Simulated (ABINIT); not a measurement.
The system is SiC (Moissanite 3C).

```
Si C
1.0
     0.00000    2.17900    2.17900
     2.17900    0.00000    2.17900
     2.17900    2.17900    0.00000
Si C
1 1
Direct
  0.00000 0.00000 0.00000
  0.75000 0.75000 0.75000
```

- Program: ABINIT 10.8.3 (patched build)
- Task: relaxation of cell and atoms
- Functional: LDA
- Potentials or basis: PseudoDojo NC SR LDA v0.4.1 standard
- Cutoff: 1007 eV
- k mesh: 8 × 8 × 8
- Occupations: fermi-dirac, width 0.05 eV
- Spin: no spin polarisation

At the start: pressure -4.9 GPa; volume 10.35 Å³/atom.

Where does the relaxation end?

Over 4 steps the energy falls by 3.5 meV/atom and the volume is 10.12 Å³/atom (-2.2 %); space group F-43m (No. 216, to 0.05 Å).

The path:
```csv
step,energy change (eV),largest force (eV/Å),pressure (GPa),volume (Å³)
1,0.0000,0.0000,-4.86,20.69
2,-0.0063,0.0000,-1.65,20.39
3,-0.0071,0.0000,0.06,20.23
4,-0.0071,0.0000,0.00,20.24
```

Final structure:
```
CELL_PARAMETERS angstrom
0.00000 2.16296 2.16296
2.16296 0.00000 2.16296
2.16296 2.16296 0.00000
ATOMIC_POSITIONS crystal
Si 0.00000 0.00000 0.00000
C 0.75000 0.75000 0.75000
```

The LDA cell relaxation behind this (2 atoms in its input) took 62 s of wall time on one thread of AMD EPYC 7R43 (Zen 3). Command: `abinit run.abi > log 2>&1`. The host was shared with other jobs, which can slow a run.
